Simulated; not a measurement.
Computed with DFT PBE, scalar-relativistic, plane waves, PAW. All cells share a 420 eV cutoff and Γ-centred k meshes spaced at most about 0.3 Å⁻¹ (about 0.25 or finer for metals, 2π included). Collinear spin in cells that started with moments and kept them past the coarse steps, no spin elsewhere.

All energies are static (0 K, no zero-point motion).

Compare these two cells of FeNiGe, each relaxed at this level.

A. (site moments Fe 1.9; Ni 0.9 μB)

```cif
data_structure
_symmetry_space_group_name_H-M 'P4/mmm'
_symmetry_Int_Tables_number 123
_cell_length_a 3.2753
_cell_length_b 3.2753
_cell_length_c 4.6150
_cell_angle_alpha 90.000
_cell_angle_beta 90.000
_cell_angle_gamma 90.000
_cell_volume 49.51
loop_
_atom_site_label
_atom_site_type_symbol
_atom_site_symmetry_multiplicity
_atom_site_Wyckoff_symbol
_atom_site_fract_x
_atom_site_fract_y
_atom_site_fract_z
_atom_site_occupancy
Fe1 Fe 1 a 0.00000 0.00000 0.00000 1
Ni1 Ni 1 b 0.00000 0.00000 0.50000 1
Ge1 Ge 1 c 0.50000 0.50000 0.00000 1
```

B. (site moments Fe 2.4 (×2); Ni 0.1 (×2) μB)

```cif
data_structure
_symmetry_space_group_name_H-M 'P6_3/mmc'
_symmetry_Int_Tables_number 194
_cell_length_a 4.0802
_cell_length_b 4.0802
_cell_length_c 5.0986
_cell_angle_alpha 90.000
_cell_angle_beta 90.000
_cell_angle_gamma 120.000
_cell_volume 73.51
loop_
_atom_site_label
_atom_site_type_symbol
_atom_site_symmetry_multiplicity
_atom_site_Wyckoff_symbol
_atom_site_fract_x
_atom_site_fract_y
_atom_site_fract_z
_atom_site_occupancy
Fe1 Fe 2 a 0.00000 0.00000 0.50000 1
Ni1 Ni 2 d 0.66667 0.33333 0.25000 1
Ge1 Ge 2 c 0.66667 0.33333 0.75000 1
```

Question: Which is lower in energy, and by how much?

Answer: B is lower, by 0.88 eV/atom. A has space group P4/mmm (No. 123), 16.5 Å³/atom and no gap on its mesh; B has space group P6_3/mmc (No. 194), 12.3 Å³/atom and no gap. Counting Ge atoms around Fe and Ni (those within 1.25 times the shortest such distance or 1.15 times the sum of covalent radii, 1.27 where that leaves under three; the shortest distance is added where it exceeds 1.18 times the sum of covalent radii), A has Fe 4, Ni 8 from 3.3 Å and B has Fe 6, Ni 5. The denser one is the lower, and pressure would at first widen the difference. In A, around Fe lie 2 Ni at 2.31 Å and 4 Ge at 2.32 Å; around Ni lie 2 Fe at 2.31 Å; Ge is surrounded by 4 Fe at 2.32 Å. In B, Fe is surrounded by 2 Fe at 2.55 Å, 6 Ge at 2.68 Å and 6 Ni at 2.68 Å; around Ni lie 3 Ge at 2.36 Å, 2 Ge at 2.55 Å and 6 Fe at 2.68 Å; around Ge lie 3 Ni at 2.36 Å, 2 Ni at 2.55 Å and 6 Fe at 2.68 Å. Origin: A was invented; B is a Materials Project cell, relaxed.

The magnetic state reached may not be the lowest. Cells relaxed within their symmetry can be saddle points. Some candidate types were left out of the draw beforehand, so a known form may be missing.

Timing: of two of the runs behind this (PBE cell relaxation; inputs of 3 to 6 atoms), the shorter needed 3.9 min of wall time and the longer 6.2 min, on one thread of Arm Neoverse V1. Launch command: `dft run input.yaml --threads 1 --pin off --max-ram 2560MiB --backend cpu --events-out ev --progress --plain --runs-dir out`. The hosts were shared, so the times are rough. The program was a development build.
